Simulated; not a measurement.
**How far is PAW off for YAlSi?**

```yaml
crystal:
  lattice:
    - [1.99738, -5.14915, 0.00000]
    - [1.99738, 5.14915, 0.00000]
    - [0.00000, 0.00000, 5.70850]
  atoms:
    - { symbol: Y, position: [0.69420, 0.30580, 0.75000] }
    - { symbol: Y, position: [0.30580, 0.69420, 0.25000] }
    - { symbol: Al, position: [0.00000, 0.00000, 0.50000] }
    - { symbol: Al, position: [0.00000, 0.00000, 0.00000] }
    - { symbol: Si, position: [0.40080, 0.59920, 0.75000] }
    - { symbol: Si, position: [0.59920, 0.40080, 0.25000] }
```

Atoms are numbered in the order listed.

The cell is COD entry 1533018, as deposited and not checked against the literature; nothing was relaxed.

All numbers are computed: DFT, PBE, PAW with the program's default frozen-core files, scalar-relativistic; DFT, PBE, all-electron PAW with datasets made for the crystal, scalar-relativistic; DFT, PBE, all-electron LAPW, scalar-relativistic.

For PAW: a Γ-centred 9×9×6 k mesh, Fermi–Dirac smearing of 0.05 eV, cutoff 420 eV, no spin polarisation. The crystal-made all-electron datasets (AE datasets) take a cutoff of 220 eV at this cell. LAPW targets a basis error of 1 meV/atom. The runs share mesh, smearing and spin set-up. Plane-wave (PAW) pressures include the program's estimate of the Pulay term.

Stress and pressure are positive in compression.

No spin–orbit coupling: at heavy atoms the gradients can be off by tens of per cent for that reason.

In a metal, gradients converge slowly with the k mesh: the values move by tens of per cent from one mesh to another, at times in sign, so only the comparison on one mesh counts.

Levels count from the Fermi level.

```json
{"quantity": "pressure (GPa)", "PAW": "0.61", "AE datasets": "0.59", "LAPW": "0.59"}
{"quantity": "stress xx (GPa)", "PAW": "0.66", "AE datasets": "0.64", "LAPW": "0.64"}
{"quantity": "stress yy (GPa)", "PAW": "0.63", "AE datasets": "0.62", "LAPW": "0.62"}
{"quantity": "stress zz (GPa)", "PAW": "0.53", "AE datasets": "0.51", "LAPW": "0.52"}
{"quantity": "force on Y1, y (eV/Å)", "PAW": "-0.054", "AE datasets": "-0.054", "LAPW": "-0.054"}
{"quantity": "force on Si5, y (eV/Å)", "PAW": "0.022", "AE datasets": "0.023", "LAPW": "0.023"}
{"quantity": "highest filled level at E0 (eV)", "PAW": "-1.022", "AE datasets": "-1.022", "LAPW": "-1.022"}
{"quantity": "lowest empty level at E0 (eV)", "PAW": "0.621", "AE datasets": "0.622", "LAPW": "0.622"}
{"quantity": "highest filled level at Γ (eV)", "PAW": "-0.732", "AE datasets": "-0.730", "LAPW": "-0.730"}
{"quantity": "lowest empty level at Γ (eV)", "PAW": "0.849", "AE datasets": "0.851", "LAPW": "0.851"}
{"quantity": "highest filled level at Y (eV)", "PAW": "-0.352", "AE datasets": "-0.351", "LAPW": "-0.351"}
{"quantity": "lowest empty level at Y (eV)", "PAW": "0.415", "AE datasets": "0.414", "LAPW": "0.414"}
{"quantity": "field gradient Vzz at Al3 (10²¹ V/m²)", "PAW": "-1.67", "AE datasets": "-1.68", "LAPW": "–"}
```

PAW's pressure differs from the LAPW value by +0.02 GPa.

Timing: 3 timed runs behind this (inputs of 6 atoms) needed 22 to 49 s of wall time each, on 2 threads (processor not recorded). The program was a development build.
